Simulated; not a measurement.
Input and command of a calculation (plane waves; scalar-relativistic PAW potentials unless the input names others):

```yaml
crystal:
  lattice:
    - [-4.0841721965, 4.0841721965, 0.0]
    - [4.0841721965, 4.0841721965, 0.0]
    - [0.0, -4.0841721965, -5.6927895026]
  atoms:
    - { symbol: Al, position: [0.375, 0.875, 0.25] }
    - { symbol: Al, position: [0.125, 0.625, 0.75] }
    - { symbol: Al, position: [0.875, 0.375, 0.25] }
    - { symbol: Al, position: [0.625, 0.125, 0.75] }
    - { symbol: Al, position: [0.875, 0.875, 0.25] }
    - { symbol: Al, position: [0.625, 0.625, 0.75] }
    - { symbol: Al, position: [0.375, 0.375, 0.25] }
    - { symbol: Al, position: [0.125, 0.125, 0.75] }
    - { symbol: Cu, position: [0.75, 0.75, 0.5] }
    - { symbol: Cu, position: [0.5, 0.5, 0.0] }
    - { symbol: Cu, position: [0.25, 0.25, 0.5] }
    - { symbol: Cu, position: [0.0, 0.0, 0.0] }
basis:
  ecutwfc: 420
kpoints:
  mp_grid: { grid: [0, 10, 10] }
hamiltonian:
  xc: pbesol
scf:
  occupations: { method: gaussian, width: 0.15 }
  max_iter: 100
output:
  forces: true
  eigenvalues: true
  stress: true
```

```bash
dft run input.yaml --threads 2 --pin off --max-ram 5120MiB --backend cpu --events-out ev --progress --plain --runs-dir out
```

Problem. Will this input run?

Solution. The program refuses it, because of a mesh with a zero (kpoints.mp_grid.grid: [10, 10, 10] → [0, 10, 10]). With the sound run's settings it is accepted.

Abridged log:
```
Error: invalid value for `kpoints.mp_grid.grid`: each dimension must be in 1..=255
```